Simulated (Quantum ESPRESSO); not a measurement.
## CeIn3 under changes of volume

One of the cells (25.803 Å³/atom); the others are scaled copies at fixed shape and fractional positions:

```xyz
4
Lattice="4.6907 0.0000 0.0000 0.0000 4.6907 0.0000 0.0000 0.0000 4.6907" Properties=species:S:1:pos:R:3 pbc="T T T"
Ce    0.0000    0.0000    0.0000
In    2.3454    2.3454    0.0000
In    2.3454    0.0000    2.3454
In    0.0000    2.3454    2.3454
```

- Program: Quantum ESPRESSO 7.5
- Functional: PBEsol
- Potentials or basis: SSSP 1.3 efficiency PBE
- Cutoff: 748 eV
- Density cutoff: 5987 eV
- k mesh: 6 × 6 × 6
- Occupations: fermi-dirac, width 0.05 eV
- Spin: collinear spin, ferromagnetic start
- Starting moments: [1.0, 0.0, 0.0, 0.0] μB

```tsv
volume (Å³/atom)	energy over the lowest point (meV/atom)	pressure (GPa)	moment (μB per cell)
24.254	?	?	?
24.771	0.00	-0.1	0.70
25.287	2.54	-1.4	0.73
25.803	8.83	-2.5	0.76
26.319	18.42	-3.4	0.79
26.835	30.92	-4.3	0.81
27.351	45.96	-5.0	0.84
```

What does the run at 24.254 Å³/atom give?

Energy over the lowest point 1.75 meV/atom; pressure 1.3 GPa; moment 0.67 μB per cell.

Worked out: A Birch-Murnaghan fit of order 3 (a polynomial in V^(-2/3)) to the other rows has its minimum at 24.71 Å³/atom, just outside them, with B0 = V·E''(V) = 64 GPa and B' = 5.1. It gives 1.74 meV/atom at 24.254 Å³/atom, against the run's 1.75, and -dE/dV = 1.3 GPa, against 1.3. A straight line through the other rows of the moment, of slope 0.0537 μB per Å³/atom, extrapolates to 0.67 μB, against the run's 0.67.

Energies are extrapolated to zero smearing.

Caveats: the potentials were made for another functional, which shifts forces and pressure; the magnetic or orbital state may not be the lowest; without U or exact exchange the f levels are misplaced, which can close gaps and shift moments and volumes.

Timing: 7 timed runs behind this (PBEsol single point; inputs of 4 atoms) took 3.6 to 4.6 min of wall time each (median 4.3 min), on 2 MPI ranks of Arm Neoverse V1. Launch command: `OMP_NUM_THREADS=1 mpirun -n 2 pw.x -nk 2 -in pw.in > pw.out`. The hosts were shared with other jobs.
